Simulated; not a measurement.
Input and command of a plane-wave DFT calculation:

```yaml
crystal:
  lattice:
    - [0.0, 1.903442888, 1.903442888]
    - [1.903442888, 0.0, 1.903442888]
    - [1.903442888, 1.903442888, 0.0]
  atoms:
    - { symbol: Ru, position: [0.0, 0.0, 0.0] }
basis:
  ecutwfc: 420
kpoints:
  mp_grid: { grid: [18, 18, 18] }
hamiltonian:
  xc: pbe
scf:
  occupations: { method: gaussian, width: 0.1 }
output:
  forces: true
  stress: true
  eigenvalues: true
relax:
  adjacent_minimum: "off"
  f_tol: 0.01
  max_steps: 60
  cell: { stress_tol: 0.1 }
```

```bash
dft run input.yaml --threads 1 --pin off --max-ram 2560MiB --backend cpu --events-out ev --progress --plain --runs-dir out
```

Processor: Intel(R) Xeon(R) 6975P-C (Granite Rapids), 1 thread, on a host shared with other jobs.

Problem. How long does it run, and how much memory does it take?

Solution. About 4.1 s on 1 thread of Intel(R) Xeon(R) 6975P-C (Granite Rapids), on a shared host, peak memory 0.37 GiB. It solves 12 bands at 195 k points (the mesh reduced by the symmetry that the task leaves, which can be less than the crystal's) with about 283 plane waves (on the last cell), in 18 SCF iterations over 4 ionic steps.
